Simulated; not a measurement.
Clean, relaxed (100) surface of AlGaP₂, space group P-4m2 (No. 115) (top face towards +c; atoms held fixed, by place in the list: 1, 2, 3, 4):

```xyz
10
Lattice="3.8591 0.0000 0.0000 0.0000 5.4523 0.0000 0.0000 0.0000 24.7182" Properties=species:S:1:pos:R:3 pbc="T T T"
Al    1.9295    2.7262    8.5000
P     0.0000    1.3613    8.5000
Ga    0.0000    0.0000   10.4295
P     1.9295    4.0910   10.4295
Al    1.9295    2.6809   12.3526
P     0.0000    1.3183   12.4026
Ga    0.0000    0.0056   14.3969
P     1.9295    4.0891   14.2753
Al    1.9295    2.3057   15.7899
P     0.0000    1.1919   16.4473
```

Computed with DFT PBEsol, scalar-relativistic, plane waves, PAW. Settings: cutoff 420 eV, Γ-centred mesh 7×5×1 on the computed 10-atom cell, Gaussian smearing of 0.05 eV; no spin polarisation. The cell repeats along c with a dipole correction in the vacuum.

With the adsorbate the run is spin-polarised, so any moments that the slab's own atoms take up count into E_ads.

Co (atom) is adsorbed on the top face, one adsorbate per 21.0 Å², and relaxed from 3 starting sites (fractions of a and b). E_ads counts from the clean slab and the free adsorbate (spin-polarised where it has unpaired electrons); negative means bound. Heights count from the highest slab atom after relaxation. Δp counts per cell along +c. Bonded neighbours lie within 1.25 times the sum of covalent radii (1.35 for H) and, on that scale, within 12 % of the closest. With the adsorbate the cell is lengthened along c to keep the vacuum.

| start | ends at | E_ads (eV) | height (Å) | shortest contact | Δp (e·Å) |
| --- | --- | --- | --- | --- | --- |
| top (P) at (0.00, 0.22) | (0.00, 0.54), 3 bonded neighbours (Al and P) | -3.14 | 0.72 | Co–P 2.10 Å | +0.086 |
| hollow (P-Al-P) at (0.50, 0.95) | (0.50, 0.02), 6 bonded neighbours (Al and Ga and P) | -4.86 | -0.77 | Co–P 2.18 Å | -0.011 |
| bridge (P-Al) at (0.75, 0.32) | (0.50, 0.18), 3 bonded neighbours (Al and P), largest slab move 0.7 Å | -3.84 | 0.88 | Co–P 2.13 Å | +0.044 |

Among the sites tried, the lowest end comes from the hollow (P-Al-P) at (0.50, 0.95) start; other sites may lie lower.

Each end is the local minimum or symmetric point that its start leads to. The slab is only 7.7 Å thick, so the energies aren't converged with thickness.

The ends differ in their magnetic moment (1.0, 0.7, -0.1 μB a cell), so part of the order can come from the spin state that each run reached.

Cost: 4 runs of about 110 core-minutes in all, on Intel Xeon Processor @ 2.70GHz (shared hosts).